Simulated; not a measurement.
input.yaml

```yaml
crystal:
  lattice:
    - [3.8134230436, -3.3566308617, 0.0]
    - [3.8134230436, 3.3566308617, 0.0]
    - [0.0, 0.0, 9.2082935442]
  atoms:
    - { symbol: Al, position: [0.3196236402, 0.3196236402, 0.0] }
    - { symbol: Al, position: [0.6803763598, 0.6803763598, 0.5] }
    - { symbol: Al, position: [0.6803763598, 0.6803763598, 0.0] }
    - { symbol: Al, position: [0.3196236402, 0.3196236402, 0.5] }
    - { symbol: Al, position: [0.8581909406, 0.1418090594, 0.0993958003] }
    - { symbol: Al, position: [0.1418090594, 0.8581909406, 0.5993958003] }
    - { symbol: Al, position: [0.8581909406, 0.1418090594, 0.4006041997] }
    - { symbol: Al, position: [0.1418090594, 0.8581909406, 0.9006041997] }
    - { symbol: Al, position: [0.0233119196, 0.6157427415, 0.25] }
    - { symbol: Al, position: [0.9766880804, 0.3842572585, 0.75] }
    - { symbol: Al, position: [0.3842572585, 0.9766880804, 0.25] }
    - { symbol: Al, position: [0.6157427415, 0.0233119196, 0.75] }
    - { symbol: Ru, position: [0.53717608, 0.46282392, 0.25] }
    - { symbol: Ru, position: [0.46282392, 0.53717608, 0.75] }
basis:
  ecutwfc: 420
kpoints:
  mp_grid: { grid: [8, 8, 4] }
hamiltonian:
  xc: pbe
scf:
  occupations: { method: gaussian, width: 0.1 }
output:
  forces: true
  stress: true
  eigenvalues: true
relax:
  adjacent_minimum: "off"
  f_tol: 0.01
  max_steps: 30
  cell: { stress_tol: 0.1, fix: [volume] }
```

Run as
```bash
dft run input.yaml --threads 4 --pin off --max-ram 10240MiB --backend cpu --events-out ev --progress --plain --runs-dir out
```

Theory: DFT PBE, scalar-relativistic, plane waves, PAW.

Abridged output (final results; tables in files aren't shown):

```
SCF 4 converged in 8 iterations: F = -18211.619764 eV  dr2 = 1.00e-13
SCF converged after 8 iterations
Free energy (F): -18211.619764 eV
Harris-Foulkes:  -18211.619764 eV  (|F-HF|=7.28e-12)
Internal energy: -18211.600348 eV  (E = F + TS)
E sigma→0 (E₀):  -18211.610056 eV
Entropy (-TS):   -0.019417 eV (-1.387 meV/atom)
Fermi energy:    9.327250 eV
--- Per-component energies (eV) ---
  E_band       = -380.129992
  E_kinetic    = 1299.070468
  E_local      = -5526.853716  (includes V_loc(G=0)·N_el)
  E_nonlocal   = 807.889330
  E_hartree    = 2175.715815
  E_xc         = -855.886546
  E_vxc        = -823.428692  (∫ρ·V_xc dr)
  E_paw        = -12529.981163  (= ΣΔE_a)
  E_vpaw       = -488.238624  (= ΣTr[D̂ρ^β])
  E_aug_tail   = -0.000378  (compensation charges beyond the density's cutoff)
  E_ewald      = -3581.554158
  E_smearing   = -0.019417  (= −TS)
--- Forces (eV/Å), atoms counted from 1 ---
  atom   1  Al    -0.00377958     0.00000000     0.00000000
  atom   2  Al     0.00377958     0.00000000     0.00000000
  atom   3  Al     0.00377958     0.00000000     0.00000000
  atom   4  Al    -0.00377958     0.00000000     0.00000000
  atom   5  Al     0.00000000    -0.00229366     0.00290138
  atom   6  Al     0.00000000     0.00229366     0.00290138
  atom   7  Al     0.00000000    -0.00229366    -0.00290138
  atom   8  Al     0.00000000     0.00229366    -0.00290138
  atom   9  Al    -0.00073211     0.00055835     0.00000000
  atom  10  Al     0.00073211    -0.00055835     0.00000000
  atom  11  Al     0.00073211     0.00055835     0.00000000
  atom  12  Al    -0.00073211    -0.00055835     0.00000000
  atom  13  Ru     0.00000000    -0.00156855     0.00000000
  atom  14  Ru     0.00000000     0.00156855     0.00000000
--- Stress (GPa, compression-positive) ---
       -5.662462       0.000000       0.000000
        0.000000      -5.674085       0.000000
        0.000000       0.000000      -5.675179
  P = ⅓ Tr σ = -5.6706 GPa (-56.706 kbar)
--- Band table (eV; the first three rows and the last of 63) ---
  k-point 0: bands = ["-63.2572", "-63.2572", "-33.3071", "-33.3071", "-33.3033", "-33.3031", "-33.2801", "-33.2790", "-1.2950", "0.3908", "0.5050", "3.6611", "3.6710", "4.2611", "4.6408", "4.6890", "4.8392", "4.8706", "5.1991", "5.5582", "5.8467", "5.8648", "5.9470", "6.0031", "6.2762", "6.3040", "6.5157", "6.7659", "6.7873", "7.4515", "7.4555", "8.0165", "8.3574", "8.6072", "9.1773", "10.0704", "10.1895", "10.5801", "10.6046", "10.7214", "10.9754", "11.7159", "11.7370", "11.8143", "11.8466", "12.1487", "12.5933", "12.8495"]
  k-point 1: bands = ["-63.2572", "-63.2572", "-33.3071", "-33.3071", "-33.3033", "-33.3032", "-33.2799", "-33.2792", "-1.1836", "-0.3052", "1.3856", "3.4345", "3.7395", "4.2017", "4.3918", "4.5597", "4.6898", "4.7737", "5.0909", "5.1519", "5.9883", "5.9937", "6.1321", "6.2077", "6.2931", "6.4656", "6.4856", "6.9364", "6.9779", "7.6429", "7.7975", "8.0903", "8.3532", "8.6680", "9.3021", "10.0445", "10.2357", "10.3286", "10.4457", "10.5211", "10.5404", "10.7787", "10.9468", "11.6873", "12.0567", "12.2825", "12.6227", "13.2404"]
  k-point 2: bands = ["-63.2572", "-63.2572", "-33.3071", "-33.3071", "-33.3032", "-33.3032", "-33.2795", "-33.2795", "-0.8515", "-0.8515", "2.4581", "2.4581", "3.9559", "3.9559", "4.4765", "4.4765", "4.6289", "4.6289", "4.9811", "4.9811", "6.0808", "6.0808", "6.1124", "6.1124", "6.3882", "6.3882", "6.8967", "6.8967", "7.4615", "7.4615", "8.3796", "8.3796", "8.4533", "8.4533", "9.8844", "9.8844", "9.8991", "9.8991", "10.2994", "10.2994", "10.5314", "10.5314", "10.7429", "10.7429", "11.8520", "11.8520", "13.4761", "13.4761"]
  k-point 62: bands = ["-63.2572", "-63.2572", "-33.3074", "-33.3074", "-33.3037", "-33.3037", "-33.2795", "-33.2795", "1.4755", "1.4755", "1.6536", "1.6536", "2.3001", "2.3001", "2.6011", "2.6011", "4.4494", "4.4494", "4.5496", "4.5496", "5.1473", "5.1473", "5.6928", "5.6928", "6.5274", "6.5274", "7.3213", "7.3213", "7.5990", "7.5990", "7.8687", "7.8687", "8.4445", "8.4445", "11.6357", "11.6357", "12.0870", "12.0870", "12.2688", "12.2688", "12.3732", "12.3732", "12.7503", "12.7503", "12.8845", "12.8845", "12.9387", "12.9387"]
--- Relaxed structure (3 steps of the walk, 3 accepted, 1 SCFs on fresh bases) ---
  F+E_penalty+E_count = -18211.61976429 eV   max|allowed force component| = 3.780e-3 eV/Å   (the final SCF, on the basis selected at the relaxed cell)
  cell:  # Å, volume = 235.7370 Å³
    - [3.80584017, -3.35799243, 0.0]
    - [3.80584017, 3.35799243, 0.0]
    - [0.0, 0.0, 9.22289927]
  atoms:
    - { symbol: Al, position: [0.31996150, 0.31996150, 0.0] }
    - { symbol: Al, position: [0.68003849, 0.68003849, 0.5] }
    - { symbol: Al, position: [0.68003849, 0.68003849, 0.0] }
    - { symbol: Al, position: [0.31996150, 0.31996150, 0.5] }
    - { symbol: Al, position: [0.85879041, 0.14120958, 0.10003469] }
    - { symbol: Al, position: [0.14120958, 0.85879041, 0.60003469] }
    - { symbol: Al, position: [0.85879041, 0.14120958, 0.39996530] }
    - { symbol: Al, position: [0.14120958, 0.85879041, 0.89996530] }
    - { symbol: Al, position: [0.02507116, 0.61322711, 0.25] }
    - { symbol: Al, position: [0.97492883, 0.38677288, 0.75000000] }
    - { symbol: Al, position: [0.38677288, 0.97492883, 0.25] }
    - { symbol: Al, position: [0.61322711, 0.02507116, 0.75000000] }
    - { symbol: Ru, position: [0.53868725, 0.46131274, 0.25] }
    - { symbol: Ru, position: [0.46131274, 0.53868725, 0.75000000] }
```

The relaxation met its thresholds.

Time: 120 s on 4 threads of Intel(R) Xeon(R) Processor @ 2.50GHz (Skylake/Cascade Lake), on a shared host, peak memory 1 GiB.